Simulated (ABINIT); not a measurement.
# GaP (P6_3mc) in ABINIT: notebook

One crystal, GaP, is run at these levels: PBEsol, LDA, PBE; tasks: single point.

Everything below comes from runs of ABINIT 10.8.3 (patched build). Logs are shortened: lines on timing, memory, paths and dates and some standing lists are left out, and cuts for length are marked. The log counts tension as positive stress, the text compression.

## (1) The crystal as given

It takes space group P6_3mc (No. 186, hexagonal). The conventional cell has a = 3.842 Å, b = 3.842 Å, c = 6.333 Å, α = 90.00°, β = 90.00°, γ = 120.00°. Ga (site symmetry 3m) has 4 P at 2.36 to 2.37 Å as nearest neighbours. P (site symmetry 3m) is surrounded by 4 Ga at 2.36 to 2.37 Å.

Measurements of this composition are mostly on another form, of space group No. 216.

## (2) Single point, PBEsol

run.abi

```
# Pseudopotentials
pp_dirpath "./"
pseudos "Ga.upf, P.upf"

# Structure
acell 3*1.0 Angstrom
rprim
     3.8417188846     0.0000000000     0.0000000000
    -1.9208594423     3.3270261483     0.0000000000
     0.0000000000     0.0000000000     6.3329327300
ntypat 2
znucl 31 15
natom 4
typat 1 1 2 2
xred
     0.3333333333     0.6666666667     0.0000544900
     0.6666666667     0.3333333333     0.5000544900
     0.3333333333     0.6666666667     0.3739455100
     0.6666666667     0.3333333333     0.8739455100

# Plane-wave basis
ecut 36.0

# k points
kptopt 1
ngkpt 6 6 3
nshiftk 1
shiftk 0.0 0.0 0.0

# Exchange and correlation
ixc -116133

# Bands and occupations
nband 22
occopt 3
tsmear 0.05 eV

# SCF cycle
nstep 100
tolvrs 1.0e-10

# Output
iomode 3
prtwf 0
prtden 0
prteig 0
prtebands 0
enunit 2
prtvol 2
```

Potentials or basis: PseudoDojo NC SR PBEsol v0.4.1 standard.

Started as:

```sh
> abinit run.abi > log 2>&1
```

run.abo:

```text
.Version 10.8.3 of ABINIT
 Symmetries : space group P6_3 m c (#186); Bravais hP (primitive hexag.)
================================================================================
 Values of the parameters that define the memory need of the present run
     intxc =       0    ionmov =       0      iscf =       7    lmnmax =       6
     lnmax =       6     mgfft =      72  mpssoang =       3    mqgrid =    3233
     natom =       4  nloc_mem =       1    nspden =       1   nspinor =       1
    nsppol =       1      nsym =      12    n1xccc =    2501    ntypat =       2
    occopt =       3   xclevel =       2
       mpw =        5664          nfft =      115200          nkpt =          14
================================================================================
================================================================================

--------------------------------------------------------------------------------
------------- Echo of variables that govern the present computation ------------
--------------------------------------------------------------------------------
 -outvars: echo values of preprocessed input variables --------
            acell      1.8897261259E+00  1.8897261259E+00  1.8897261259E+00 Bohr
              amu      6.97230000E+01  3.09737620E+01
             ecut      3.60000000E+01 Hartree
           enunit           2
              ixc     -116133
         kptrlatt        6    0    0      0    6    0      0    0    3
          kptrlen      3.59025253E+01
            natom           4
            nband          22
            ngfft          40      40      72
             nkpt          14
            nstep         100
             nsym          12
           ntypat           2
           occopt           3
           prtden           0
        prtebands           0
           prteig           0
           prtvol           2
            prtwf           0
            rprim      3.8417188846E+00  0.0000000000E+00  0.0000000000E+00
                      -1.9208594423E+00  3.3270261483E+00  0.0000000000E+00
                       0.0000000000E+00  0.0000000000E+00  6.3329327300E+00
          spgroup         186
           tolvrs      1.00000000E-10
           tsmear      1.83746611E-03 Hartree
            typat      1  1  2  2
           xangst     -4.9342428020E-17  2.2180174322E+00  3.4508150446E-04
                       1.9208594423E+00  1.1090087161E+00  3.1668114465E+00
                      -4.9342428020E-17  2.2180174322E+00  2.3681717595E+00
                       1.9208594423E+00  1.1090087161E+00  5.5346381245E+00
            xcart     -9.3243675345E-17  4.1914454893E+00  6.5210953454E-04
                       3.6298982723E+00  2.0957227447E+00  5.9844063263E+00
                      -9.3243675345E-17  4.1914454893E+00  4.4751960446E+00
                       3.6298982723E+00  2.0957227447E+00  1.0458950261E+01
             xred      3.3333333333E-01  6.6666666667E-01  5.4490000000E-05
                       6.6666666667E-01  3.3333333333E-01  5.0005449000E-01
                       3.3333333333E-01  6.6666666667E-01  3.7394551000E-01
                       6.6666666667E-01  3.3333333333E-01  8.7394551000E-01
            znucl       31.00000   15.00000

================================================================================

 chkinp: Checking input parameters for consistency.

================================================================================
== DATASET  1 ==================================================================

--- !DatasetInfo
iteration_state: {dtset: 1, }
dimensions: {natom: 4, nkpt: 14, mband: 22, nsppol: 1, nspinor: 1, nspden: 1, mpw: 5664, }
cutoff_energies: {ecut:  36.0, pawecutdg:  -1.0, }
electrons: {nelect:   3.60000000E+01, charge:   0.00000000E+00, occopt:   3.00000000E+00, tsmear:   1.83746611E-03, }
meta: {optdriver: 0, ionmov: 0, optcell: 0, iscf: 7, paral_kgb: 0, }
...
[... 188 lines left out ...]
  -0.37886   -0.37587   -0.37571   -0.37571   -0.37518   -0.37518   -0.37261   -0.37261
  -0.37185   -0.37185   -0.30048   -0.22434   -0.08649    0.11774    0.11774    0.15704
   0.16389    0.16389    0.21049    0.22818    0.29541    0.29541
      occupation numbers for kpt#   1
   2.00000    2.00000    2.00000    2.00000    2.00000    2.00000    2.00000    2.00000
   2.00000    2.00000    2.00000    2.00000    2.00000    2.00000    2.00000    2.00000
   1.99999    1.99999    0.00001    0.00000    0.00000    0.00000
 kpt#   2, nband= 22, wtk=  0.05556, kpt=  0.1667  0.0000  0.0000 (reduced coord)
  -0.37914   -0.37661   -0.37557   -0.37541   -0.37481   -0.37479   -0.37275   -0.37256
  -0.37207   -0.37176   -0.28868   -0.21486   -0.08044    0.05224    0.09301    0.09893
   0.14282    0.15076    0.24288    0.26528    0.30658    0.31796
      occupation numbers for kpt#   2
   2.00000    2.00000    2.00000    2.00000    2.00000    2.00000    2.00000    2.00000
   2.00000    2.00000    2.00000    2.00000    2.00000    2.00000    2.00000    2.00000
   2.00000    2.00000    0.00000    0.00000    0.00000    0.00000
 kpt#   3, nband= 22, wtk=  0.05556, kpt=  0.3333  0.0000  0.0000 (reduced coord)
[... 80 lines left out ...]
  -0.37949   -0.37902   -0.37474   -0.37461   -0.37425   -0.37410   -0.37275   -0.37251
  -0.37207   -0.37185   -0.22078   -0.19926   -0.08280   -0.05813    0.03085    0.06013
   0.06495    0.10232    0.24371    0.28054    0.30517    0.32525
      occupation numbers for kpt#  13
   2.00000    2.00000    2.00000    2.00000    2.00000    2.00000    2.00000    2.00000
   2.00000    2.00000    2.00000    2.00000    2.00000    2.00000    2.00000    2.00000
   2.00000    2.00000    0.00000    0.00000    0.00000    0.00000
 kpt#  14, nband= 22, wtk=  0.03704, kpt=  0.3333  0.3333  0.3333 (reduced coord)
  -0.37929   -0.37929   -0.37480   -0.37423   -0.37423   -0.37415   -0.37251   -0.37234
  -0.37234   -0.37214   -0.19769   -0.19769   -0.07953   -0.07953    0.00159    0.03352
   0.08468    0.08468    0.27308    0.27308    0.28861    0.38542
      occupation numbers for kpt#  14
   2.00000    2.00000    2.00000    2.00000    2.00000    2.00000    2.00000    2.00000
   2.00000    2.00000    2.00000    2.00000    2.00000    2.00000    2.00000    2.00000
   2.00000    2.00000    0.00000    0.00000    0.00000    0.00000
 Fermi (or HOMO) energy (eV) =   5.09939   Average Vxc (eV)= -10.01249
 Eigenvalues (   eV  ) for nkpt=  14  k points:
 kpt#   1, nband= 22, wtk=  0.00926, kpt=  0.0000  0.0000  0.0000 (reduced coord)
 -10.30933  -10.22782  -10.22362  -10.22362  -10.20912  -10.20912  -10.13914  -10.13914
 -10.11862  -10.11862   -8.17637   -6.10472   -2.35361    3.20378    3.20378    4.27339
   4.45967    4.45967    5.72761    6.20897    8.03857    8.03861
 kpt#   2, nband= 22, wtk=  0.05556, kpt=  0.1667  0.0000  0.0000 (reduced coord)
 -10.31703  -10.24821  -10.21972  -10.21539  -10.19903  -10.19858  -10.14301  -10.13779
 -10.12462  -10.11619   -7.85534   -5.84672   -2.18887    1.42156    2.53096    2.69198
   3.88629    4.10225    6.60912    7.21862    8.34240    8.65213
 kpt#   3, nband= 22, wtk=  0.05556, kpt=  0.3333  0.0000  0.0000 (reduced coord)
 -10.33364  -10.29166  -10.20700  -10.20396  -10.17935  -10.17779  -10.15135  -10.13540
 -10.12973  -10.11050   -6.97977   -5.26477   -2.21052   -0.07625    0.18845    1.96755
   2.78565    3.49558    6.10858    7.41154    8.44679    9.22141
 kpt#   4, nband= 22, wtk=  0.02778, kpt=  0.5000  0.0000  0.0000 (reduced coord)
 -10.34153  -10.31213  -10.20172  -10.20074  -10.17076  -10.16676  -10.15615  -10.13930
 -10.12258  -10.10702   -6.16526   -5.18189   -2.41755   -1.25939    0.20221    1.68069
   1.93843    3.23938    5.86478    7.24718    8.15866    9.01408
 kpt#   5, nband= 22, wtk=  0.05556, kpt=  0.1667  0.1667  0.0000 (reduced coord)
[... 24 lines left out ...]
 -10.33272  -10.31824  -10.19870  -10.19204  -10.18343  -10.17685  -10.14626  -10.13577
 -10.12013  -10.11254   -5.93368   -5.42763   -2.50676   -1.92420    1.37010    1.98421
   2.59807    2.73500    5.87881    6.14494    7.83278    8.05092
 kpt#  12, nband= 22, wtk=  0.11111, kpt=  0.1667  0.1667  0.3333 (reduced coord)
 -10.31488  -10.29101  -10.20471  -10.20310  -10.19106  -10.18937  -10.14041  -10.13843
 -10.12637  -10.12026   -6.93041   -6.07591   -1.28927   -0.02300    1.18163    1.83847
   2.61635    2.98229    6.99058    7.89115    8.86644    8.91433
 kpt#  13, nband= 22, wtk=  0.22222, kpt=  0.3333  0.1667  0.3333 (reduced coord)
 -10.32639  -10.31369  -10.19730  -10.19377  -10.18389  -10.17965  -10.14297  -10.13644
 -10.12459  -10.11843   -6.00766   -5.42221   -2.25297   -1.58170    0.83944    1.63622
   1.76742    2.78429    6.63169    7.63387    8.30413    8.85042
 kpt#  14, nband= 22, wtk=  0.03704, kpt=  0.3333  0.3333  0.3333 (reduced coord)
 -10.32096  -10.32096  -10.19876  -10.18339  -10.18339  -10.18120  -10.13647  -10.13189
 -10.13189  -10.12651   -5.37937   -5.37937   -2.16421   -2.16421    0.04330    0.91219
   2.30436    2.30436    7.43100    7.43100    7.85352   10.48781
 Total charge density [el/Bohr^3]
)     Maximum=    1.9055E+00  at reduced coord.    0.3500    0.7000    0.9444
)Next maximum=    1.9055E+00  at reduced coord.    0.3500    0.6500    0.9444
)     Minimum=    1.9877E-03  at reduced coord.    0.3250    0.6500    0.3750
)Next minimum=    1.9877E-03  at reduced coord.    0.3250    0.6750    0.3750
   Integrated=    3.6000E+01

--- !EnergyTerms
iteration_state     : {dtset: 1, }
comment             : Components of total free energy in Hartree
kinetic             :  1.30350967110830E+02
hartree             :  5.22723344704510E+01
xc                  : -4.55248762855042E+01
Ewald energy        : -9.63911332052062E+01
psp_core            :  4.19445280746257E+00
local_psp           : -1.37461894188100E+02
non_local_psp       : -7.40413215153294E+01
internal            : -1.66601470805397E+02
'-kT*entropy'       : -5.50188735569646E-09
total_energy        : -1.66601470810899E+02
total_energy_eV     : -4.53345697138390E+03
band_energy         : -7.94532484191462E+00
...

 Cartesian components of stress tensor (hartree/bohr^3)
  sigma(1 1)=  4.82193940E-05  sigma(3 2)=  0.00000000E+00
  sigma(2 2)=  4.82193938E-05  sigma(3 1)=  0.00000000E+00
  sigma(3 3)=  5.04205213E-05  sigma(2 1)=  0.00000000E+00

-Cartesian components of stress tensor (GPa)         [Pressure= -1.4403E+00 GPa]
- sigma(1 1)=  1.41866355E+00  sigma(3 2)=  0.00000000E+00
- sigma(2 2)=  1.41866355E+00  sigma(3 1)=  0.00000000E+00
- sigma(3 3)=  1.48342295E+00  sigma(2 1)=  0.00000000E+00

== END DATASET(S) ==============================================================
================================================================================

 -outvars: echo values of variables after computation  --------
            acell      1.8897261259E+00  1.8897261259E+00  1.8897261259E+00 Bohr
           etotal     -1.6660147081E+02
            fcart      1.1126944977E-28  6.4241446775E-29  6.0991373721E-06
                      -3.7089816589E-29 -2.1413815592E-29  6.0991373721E-06
                      -1.8544908295E-28 -1.0706907796E-28 -6.0991373721E-06
                       1.1126944977E-28  6.4241446775E-29 -6.0991373721E-06
            rprim      3.8417188846E+00  0.0000000000E+00  0.0000000000E+00
                      -1.9208594423E+00  3.3270261483E+00  0.0000000000E+00
                       0.0000000000E+00  0.0000000000E+00  6.3329327300E+00
           strten      4.8219393994E-05  4.8219393818E-05  5.0420521306E-05
                       0.0000000000E+00  0.0000000000E+00  0.0000000000E+00
           xangst     -4.9342428020E-17  2.2180174322E+00  3.4508150446E-04
                       1.9208594423E+00  1.1090087161E+00  3.1668114465E+00
                      -4.9342428020E-17  2.2180174322E+00  2.3681717595E+00
                       1.9208594423E+00  1.1090087161E+00  5.5346381245E+00
             xred      3.3333333333E-01  6.6666666667E-01  5.4490000000E-05
                       6.6666666667E-01  3.3333333333E-01  5.0005449000E-01
                       3.3333333333E-01  6.6666666667E-01  3.7394551000E-01
                       6.6666666667E-01  3.3333333333E-01  8.7394551000E-01
 Calculation completed.
```

It took 2.1 min on 1 thread of Intel Xeon at 2.70GHz, shared host; peak memory 0.11 GiB.

Results:

- Free energy: -4533.4570 eV
- Pressure: -1.4 GPa
- Band gap on the k mesh: 1.27 eV, direct
- Valence electrons inside the program's atomic spheres: Ga 10.83; P 2.78

Caveat: an odd mesh through Γ misses points on the zone boundary, where band edges often lie.

## (3) Single point, LDA

run.abi, as its differences from that of step 2:

```diff
@@ -2,3 +2,3 @@
 pp_dirpath "./"
-pseudos "Ga.upf, P.upf"
+pseudos "Ga.hgh, P.hgh"
 
@@ -21,3 +21,3 @@
 # Plane-wave basis
-ecut 36.0
+ecut 17.0
 
@@ -30,8 +30,8 @@
 # Exchange and correlation
-ixc -116133
+ixc 7
 
 # Bands and occupations
-nband 22
+nband 12
 occopt 3
-tsmear 0.05 eV
+tsmear 0.00183747
 
@@ -48,2 +48 @@
 enunit 2
-prtvol 2
```

Potentials or basis: HGH LDA.

Started as:

```sh
> abinit run.abi > log 2>&1
```

Wall time 9 s (1 thread of Intel Xeon at 2.70GHz, shared host); peak memory 0.06 GiB.

The run converged. Its results:

| Quantity | Value |
| --- | --- |
| Free energy | -485.1834 eV |
| Largest force | 0.025 eV/Å |
| Band gap on the k mesh | 1.32 eV, direct |
| Valence electrons inside the program's atomic spheres | Ga 1.12; P 2.80 |

Forces on the atoms (eV/Å):
```
Ga   0.000  0.000 -0.025
Ga   0.000  0.000 -0.025
P    0.000  0.000  0.025
P    0.000  0.000  0.025
```

Levels at points of the mesh, in eV from the valence-band top:
```tsv
k point	band 6	band 7	band 8	band 9	band 10	band 11
(0.00, 0.00, 0.00)	-0.19	0.00	0.00	1.32	1.79	3.65
(0.50, 0.00, 0.00)	-2.71	-2.47	-1.19	1.46	2.86	3.76
```

Caveat: the cutoff is too short for stress, so the log's stress isn't used; an odd mesh through Γ misses points on the zone boundary, where band edges often lie; HGH potentials are hard and often keep d shells in the core, so these values are rough.

## (4) Single point, PBEsol

run.abi

```
# Pseudopotentials
pp_dirpath "./"
pseudos "Ga.upf, P.upf"

# Structure
acell 3.8417188846 3.8417188846 6.33293273 Angstrom
rprim
     1.0000000000     0.0000000000     0.0000000000
    -0.5000000000     0.8660254038     0.0000000000
     0.0000000000     0.0000000000     1.0000000000
ntypat 2
znucl 31 15
natom 4
typat 1 1 2 2
xred
     0.3333333333     0.6666666667     0.0000544900
     0.6666666667     0.3333333333     0.5000544900
     0.3333333333     0.6666666667     0.3739455100
     0.6666666667     0.3333333333     0.8739455100

# Plane-wave basis
ecut 979.609905 eV

# k points
kptopt 1
ngkpt 6 6 3
nshiftk 1
shiftk 0.0 0.0 0.0

# Exchange and correlation
ixc -116133

# Bands and occupations
nband 22
occopt 3
tsmear 0.05 eV

# SCF cycle
nstep 100
tolvrs 1.0e-10

# Output
iomode 3
prtwf 0
prtden 0
prteig 0
prtebands 0
enunit 1
```

Potentials or basis: PseudoDojo NC SR PBEsol v0.4.1 standard.

Started as:

```sh
> abinit run.abi > log 2>&1
```

run.abo:

```text
.Version 10.8.3 of ABINIT
 Symmetries : space group P6_3 m c (#186); Bravais hP (primitive hexag.)
================================================================================
 Values of the parameters that define the memory need of the present run
     intxc =       0    ionmov =       0      iscf =       7    lmnmax =       6
     lnmax =       6     mgfft =      72  mpssoang =       3    mqgrid =    3233
     natom =       4  nloc_mem =       1    nspden =       1   nspinor =       1
    nsppol =       1      nsym =      12    n1xccc =    2501    ntypat =       2
    occopt =       3   xclevel =       2
       mpw =        5664          nfft =      115200          nkpt =          14
================================================================================
================================================================================

--------------------------------------------------------------------------------
------------- Echo of variables that govern the present computation ------------
--------------------------------------------------------------------------------
 -outvars: echo values of preprocessed input variables --------
            acell      7.2597965446E+00  7.2597965446E+00  1.1967508433E+01 Bohr
              amu      6.97230000E+01  3.09737620E+01
             ecut      3.60000000E+01 Hartree
           enunit           1
              ixc     -116133
         kptrlatt        6    0    0      0    6    0      0    0    3
          kptrlen      3.59025253E+01
            natom           4
            nband          22
[... 193 lines left out ...]
'-kT*entropy'       : -5.50188735758007E-09
total_energy        : -1.66601470810897E+02
total_energy_eV     : -4.53345697138385E+03
band_energy         : -7.94532484197953E+00
...

 Cartesian components of stress tensor (hartree/bohr^3)
  sigma(1 1)=  4.82193941E-05  sigma(3 2)=  0.00000000E+00
  sigma(2 2)=  4.82193938E-05  sigma(3 1)=  0.00000000E+00
  sigma(3 3)=  5.04205213E-05  sigma(2 1)=  0.00000000E+00

-Cartesian components of stress tensor (GPa)         [Pressure= -1.4403E+00 GPa]
- sigma(1 1)=  1.41866355E+00  sigma(3 2)=  0.00000000E+00
- sigma(2 2)=  1.41866354E+00  sigma(3 1)=  0.00000000E+00
- sigma(3 3)=  1.48342295E+00  sigma(2 1)=  0.00000000E+00

== END DATASET(S) ==============================================================
================================================================================

 -outvars: echo values of variables after computation  --------
            acell      7.2597965446E+00  7.2597965446E+00  1.1967508433E+01 Bohr
           etotal     -1.6660147081E+02
            fcart     -2.2253889954E-28 -1.2848289355E-28  6.0991357194E-06
                       7.4179633179E-29  4.2827631183E-29  6.0991357194E-06
                      -2.2253889954E-28 -1.2848289355E-28 -6.0991357194E-06
                       3.7089816589E-28  2.1413815592E-28 -6.0991357194E-06
            rprim      1.0000000000E+00  0.0000000000E+00  0.0000000000E+00
                      -5.0000000000E-01  8.6602540380E-01  0.0000000000E+00
                       0.0000000000E+00  0.0000000000E+00  1.0000000000E+00
           strten      4.8219394080E-05  4.8219393802E-05  5.0420521310E-05
                       0.0000000000E+00  0.0000000000E+00  0.0000000000E+00
           xangst     -4.9342428020E-17  2.2180174322E+00  3.4508150446E-04
                       1.9208594423E+00  1.1090087161E+00  3.1668114465E+00
                      -4.9342428020E-17  2.2180174322E+00  2.3681717595E+00
                       1.9208594423E+00  1.1090087161E+00  5.5346381245E+00
             xred      3.3333333333E-01  6.6666666667E-01  5.4490000000E-05
                       6.6666666667E-01  3.3333333333E-01  5.0005449000E-01
                       3.3333333333E-01  6.6666666667E-01  3.7394551000E-01
                       6.6666666667E-01  3.3333333333E-01  8.7394551000E-01
 Calculation completed.
```

Wall time 83 s (1 thread of Intel Xeon at 2.70GHz, shared host); peak memory 0.11 GiB.

Results:

- Free energy: -4533.4570 eV
- Pressure: -1.4 GPa
- Band gap on the k mesh: 1.27 eV, direct
- Valence electrons inside the program's atomic spheres: Ga 10.83; P 2.78

Caveat: an odd mesh through Γ misses points on the zone boundary, where band edges often lie. A hybrid or GW would open this gap; PBEsol tends to underestimate it.

(Part 1 of 2 ends here.)
